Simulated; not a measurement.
## Perturbing AlH3

Base: a COD entry whose atoms were relaxed with PBE, the cell held.

```
CELL_PARAMETERS angstrom
5.38062 0.00000 0.00000
0.00000 7.35553 0.00000
0.00000 0.00000 5.77509
ATOMIC_POSITIONS crystal
Al 0.00000 0.00000 0.50000
Al 0.50000 0.50000 0.00000
Al 0.78891 0.08648 0.00000
Al 0.21109 0.91352 0.00000
Al 0.28891 0.41352 0.50000
Al 0.71109 0.58648 0.50000
H 0.00000 0.50000 0.50000
H 0.50000 0.00000 0.00000
H 0.79656 0.08611 0.29878
H 0.20344 0.91389 0.29878
H 0.29656 0.41389 0.20122
H 0.70344 0.58611 0.20122
H 0.20344 0.91389 0.70122
H 0.79656 0.08611 0.70122
H 0.70344 0.58611 0.79878
H 0.29656 0.41389 0.79878
H 0.10091 0.13939 0.00000
H 0.89909 0.86061 0.00000
H 0.60091 0.36061 0.50000
H 0.39909 0.63939 0.50000
H 0.67874 0.30249 0.00000
H 0.32126 0.69751 0.00000
H 0.17874 0.19751 0.50000
H 0.82126 0.80249 0.50000
```

Atom numbers follow the list; atoms alike are taken as one site, whose name carries the number of the first.

Level of theory: DFT, PBE, plane waves and PAW, scalar-relativistic, 420 eV cutoff, Γ-centred 5×4×5 k-points, Fermi–Dirac smearing 0.02 eV.

(1) Variant: equal xy, yz and zx engineering shear strains of -2 %, ions relaxed. What happens to the gradients (10²¹ V/m²)?

Results:

(1) 

```tsv
site	atoms	V_zz base	η base	V_zz variant	η variant
Al1	1	0.95	0.06	0.76	0.65
Al2	2	0.95	0.06	1.15	0.47
Al3	3, 4	-0.75	0.70	-0.85	0.39
Al5	5, 6	-0.75	0.70	0.70	0.97
H7	7	1.70	0.00	1.70	0.00
H8	8	1.70	0.00	1.71	0.00
H9	9, 13	1.17	0.23	1.19	0.23
H10	10, 14	1.17	0.23	1.15	0.23
H11	11, 15	1.17	0.23	1.16	0.24
H12	12, 16	1.17	0.23	1.19	0.23
H17	17, 18	-0.61	0.80	-0.60	0.82
H19	19, 20	-0.61	0.80	-0.61	0.78
H21	21, 22	1.48	0.02	1.41	0.02
H23	23, 24	1.48	0.02	1.53	0.02
```

The largest change of V_zz along a kept axis is on Al2, from 0.95 to 1.15. In per cent, |V_zz| changes by -20 to +21 on Al, -4 to +4 on H (all sites that start above 0.5, bar those whose gradient vanishes or changes sign or whose main axis turns by over 40°). Where |V_zz| stays above 0.1 and the axes keep their order, η moves most on Al1, from 0.06 to 0.65. On Al5 the largest principal value lies along another axis in the second run, so the two V_zz can't be compared directly. The number of symmetry-distinct sites goes from 6 to 14.

Cost: of two timed runs behind this (inputs of 24 atoms), the shorter took 38 s of wall time and the longer 57 s, on one thread of Intel Xeon Platinum 8488C (Sapphire Rapids). Launch command: `dft run input.yaml --threads 1 --pin off --max-ram 3072MiB --backend cpu --events-out ev --progress --plain --runs-dir out`. The hosts were shared with other jobs. The program was a development build.
